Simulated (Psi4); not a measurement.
**CHF3 (trifluoromethane), step by step**

Aim: a structure relaxation (HF/6-31G*), then the harmonic vibrations (HF/6-31G*) of CHF3 (trifluoromethane). 

Program for the calculation: Psi4 1.11.

**Experimental background.**

NIST CCCBDB quotes, for the gas: dipole moment 1.65 D.

How close the calculation comes is told below.

## Step 1: The structure to begin with

CHF3 has 5 atoms, charge 0, and is taken as a singlet. As SMILES, `FC(F)F`. All atoms were displaced at random from a relaxed shape. The run starts from this shape.

Bond lengths: F1–C2 1.370 Å, C2–F3 1.141 Å, C2–F4 1.259 Å, C2–H5 1.157 Å. Angles: F1–C2–F3 116.6°, F1–C2–F4 103.4°, F3–C2–F4 110.9°, F1–C2–H5 101.3°, F3–C2–H5 115.7°, F4–C2–H5 107.8°.

## Step 2: A geometry optimisation at HF/6-31G(d) (density fitting, Cartesian functions) (run 1)

Contents of input.inp:

```
memory 1600 mb

molecule {
  F     -0.631620    -0.261445     1.105017
  C      0.124854     0.010457    -0.004239
  F      1.031342    -0.659622    -0.180636
  F     -0.699421    -0.090677    -0.951132
  H      0.353489     1.134287     0.148074
  symmetry c1
}

set reference rhf
set geom_maxiter 60

energy_value, wavefunction = opt("hf/6-31G*", return_wfn=True)
print_variables()
```

Run with:

```sh
$ psi4 -n 1 input.inp input.out
```

input.out:

```text
[...]
  Running in c1 symmetry.
[...]
  Nuclear repulsion =  141.122941659768799
[...]
  Multiplicity = 1
[...]
  Nalpha       = 17
  Nbeta        = 17
[...]
    Number of basis functions: 62
[...]
   @DF-RHF iter   1:  -336.64113670688886    8.08877e-02   7.38447e-03 DIIS/ADIIS
[...]
   @DF-RHF iter   7:  -336.77128065449932   -9.66338e-13   2.16443e-09 DIIS
[...]
    Orbital Energies [Eh]
    ---------------------
    Doubly Occupied:
       1A    -26.341611     2A    -26.341577     3A    -26.341552
       4A    -11.500846     5A     -1.740122     6A     -1.638474
       7A     -1.638420     8A     -0.985374     9A     -0.849742
      10A     -0.825343    11A     -0.825338    12A     -0.705616
      13A     -0.705603    14A     -0.660270    15A     -0.660251
      16A     -0.641914    17A     -0.588140
[...]
  @DF-RHF Final Energy:  -336.77128065449932
   => Energetics <=
    Nuclear Repulsion Energy =            135.4967849800732438
    One-Electron Energy =                -738.5557457291656647
    Two-Electron Energy =                 266.2876800945930995
    Total Energy =                       -336.7712806544993214
[...]
 Multipole Moments:
 ------------------------------------------------------------------------------------
     Multipole            Electronic (a.u.)      Nuclear  (a.u.)        Total (a.u.)
 ------------------------------------------------------------------------------------
 L = 1.  Multiply by 2.5417464519 to convert [e a0] to [Debye]
 Dipole X            :         -0.2786405            0.4729113            0.1942708
 Dipole Y            :         -0.9157106            1.5527892            0.6370786
 Dipole Z            :         -0.0802513            0.1360949            0.0558437
 Magnitude           :                                                    0.6683777
[...]
  -Total Gradient:
     Atom            X                  Y                   Z
    ------   -----------------  -----------------  -----------------
       1        0.000012915239    -0.000028346716    -0.000008638357
       2        0.000097873379     0.000002096761     0.000002503887
       3       -0.000118597379     0.000063416941     0.000022497310
       4       -0.000003213878    -0.000024434429    -0.000012228731
       5        0.000011022639    -0.000012732558    -0.000004134106
[...]
    Final optimized geometry and variables:
    Molecular point group: c1
    Full point group: C1
    Geometry (in Angstrom), charge = 0, multiplicity = 1:
    F           -0.540861698509    -0.038706450584     1.112858009543
    C            0.104184673142     0.342028434215     0.029978671098
    F            1.147978847370    -0.443771807018    -0.132206139483
    F           -0.694992916299     0.193976122697    -1.005938631694
    H            0.416027749772     1.366049282010     0.119727170058
  Variable Map:
  ----------------------------------------------------------------------------
  "CURRENT ENERGY"           =>    -336.771280654499
  "CURRENT REFERENCE ENERGY" =>    -336.771280654499
  "DD SOLVATION ENERGY"      =>       0.000000000000
[...]
```

The script printed:

```text
Optimizer: Optimization complete!
```

Run time: 6.6 s. Hardware: 1 thread of AMD EPYC 7B13 (Zen 3), shared host; peak memory 0.23 GiB.

Step by step:

| step | energy from the first frame kept (eV) | largest force (eV/Å) |
| --- | --- | --- |
| 0 | 0.0000 | 16.5612 |
| 1 | -1.1774 | 6.5484 |
| 2 | -1.3886 | 2.5420 |
| 3 | -1.4322 | 1.0757 |
| 4 | -1.4390 | 0.4470 |
| 5 | -1.4404 | 0.2041 |
| 6 | -1.4407 | 0.0530 |
| 7 | -1.4407 | 0.0070 |

After the run. Bond lengths: F1–C2 1.317 Å, C2–F3 1.317 Å, C2–F4 1.317 Å, C2–H5 1.074 Å. Angles: F1–C2–F3 108.5°, F1–C2–F4 108.5°, F3–C2–F4 108.5°, F1–C2–H5 110.4°, F3–C2–H5 110.4°, F4–C2–H5 110.4°.

## Step 3: Vibrational wavenumbers at HF/6-31G(d) (Cartesian functions) (run 2)

Contents of calc.py:

```python
import psi4

psi4.set_memory(1600000000)
psi4.set_num_threads(1)
psi4.set_output_file('chf3.out', False)

m = psi4.geometry("""
0 1
F     -0.595706    -0.295165     1.107003
C      0.049340     0.085570     0.024124
F      1.093134    -0.700230    -0.138061
F     -0.749838    -0.062482    -1.011794
H      0.361183     1.109591     0.113872
units angstrom
""")

psi4.set_options({
    'basis': '6-31G*',
    'reference': 'rhf',
    't': 400.0,
    'rotational_symmetry_number': 3,
    'scf_type': 'pk',
})

e = psi4.frequencies("hf", molecule=m)
print(f'hf energy: {e:.10f} Eh')
for k in ('ZPVE', 'ENTHALPY', 'GIBBS FREE ENERGY'):
    print(f'{k}: {psi4.variable(k):.8f} Eh')
```

Run with:

```sh
$ python calc.py
```

chf3.out:

```text
[...]
  Running in c1 symmetry.
[...]
  Nuclear repulsion =  135.496780502042554
[...]
  Multiplicity = 1
[...]
  Nalpha       = 17
  Nbeta        = 17
[...]
    Number of basis functions: 62
[...]
   @RHF iter   1:  -336.68548418267630   -3.88442e-01   7.61105e-03 DIIS/ADIIS
[...]
  -Total Gradient:
     Atom            X                  Y                   Z
    ------   -----------------  -----------------  -----------------
       1       -0.000042306558    -0.000021594003     0.000112933961
       2        0.000112709895     0.000049999633     0.000007443285
       3        0.000009331388     0.000026188561     0.000009153820
       4       -0.000075728245     0.000007520842    -0.000121013585
       5       -0.000004006479    -0.000062115033    -0.000008517479
[...]
   @RHF iter  11:  -336.77163799330816   -8.52651e-13   1.68181e-09 DIIS
[...]
    Orbital Energies [Eh]
    ---------------------
    Doubly Occupied:
       1A    -26.341616     2A    -26.341582     3A    -26.341557
       4A    -11.500707     5A     -1.740080     6A     -1.638439
       7A     -1.638386     8A     -0.985343     9A     -0.849771
      10A     -0.825361    11A     -0.825356    12A     -0.705640
      13A     -0.705626    14A     -0.660257    15A     -0.660239
      16A     -0.641921    17A     -0.588071
[...]
  @RHF Final Energy:  -336.77163799330816
   => Energetics <=
    Nuclear Repulsion Energy =            135.4967805020425828
    One-Electron Energy =                -738.5569351542627601
    Two-Electron Energy =                 266.2885166589119876
    Total Energy =                       -336.7716379933081612
[...]
 Multipole Moments:
 ------------------------------------------------------------------------------------
     Multipole            Electronic (a.u.)      Nuclear  (a.u.)        Total (a.u.)
 ------------------------------------------------------------------------------------
 L = 1.  Multiply by 2.5417464519 to convert [e a0] to [Debye]
 Dipole X            :         -0.2787233            0.4729113            0.1941880
 Dipole Y            :         -0.9159857            1.5527892            0.6368035
 Dipole Z            :         -0.0802734            0.1360950            0.0558216
 Magnitude           :                                                    0.6680896
[...]
  ==> Harmonic Vibrational Analysis <==
[...]
  Freq [cm^-1]                 550.7890            550.8263            762.1442
[...]
  IR activ [km/mol]             4.9484              4.9449             20.1939
[...]
  Freq [cm^-1]                1261.7124           1327.4958           1327.9035
[...]
  IR activ [km/mol]            143.1497            272.4091            272.2192
[...]
  Freq [cm^-1]                1582.7583           1582.9020           3401.9319
[...]
  IR activ [km/mol]            113.5939            113.7628            57.4021
[...]
  Total E_0, Enthalpy at 0 [K]                                                         -336.74350612 [Eh]
[...]
  Total H, Enthalpy at  400.00 [K]                                                     -336.73718315 [Eh]
[...]
  Total G, Gibbs energy at  400.00 [K]                                                 -336.77879251 [Eh]
[...]
```

On the terminal:

```text
Warning: used thermodynamics relations inappropriate for low-frequency modes: ['550.7890' '550.8263']
hf energy: -336.7716379933 Eh
ZPVE: 0.02813187 Eh
ENTHALPY: -336.73718315 Eh
GIBBS FREE ENERGY: -336.77879251 Eh
```

Wall time 12 s (1 thread of AMD EPYC 7B13 (Zen 3), shared host); peak memory 0.24 GiB.

## Step 4: Summary of results

| quantity | value |
| --- | --- |
| run 1, HF/6-31G*: total energy at the end | -336.77128 Eh |
| run 1, HF/6-31G*: dipole moment | 1.70 D |
| run 1, HF/6-31G*: HOMO energy | -16.00 eV |
| run 1, HF/6-31G*: LUMO energy | 7.31 eV |
| run 1, HF/6-31G*: HOMO–LUMO gap | 23.31 eV |
| run 2, HF/6-31G*: total energy | -336.77164 Eh |
| run 2, HF/6-31G*: LUMO energy | 7.30 eV |
| run 2, HF/6-31G*: lowest harmonic wavenumber | 551 cm⁻¹ |
| run 2, HF/6-31G*: highest harmonic wavenumber | 3402 cm⁻¹ |
| run 2, HF/6-31G*: zero-point energy | 73.9 kJ/mol |
| run 2, HF/6-31G*: ideal-gas entropy at 400 K (symmetry number 3 as used) | 65.3 cal/(mol K) |

The optimisation (run 1, HF/6-31G*) took 8 steps and changed the energy by -1.441 eV. All 9 modes (run 2, HF/6-31G*) are real, so the shape is a minimum at this level. At HF/6-31G*: Experiment gives 1.65 D for the dipole moment (NIST CCCBDB), so the computed value is 0.05 D (2.9 %) too high.
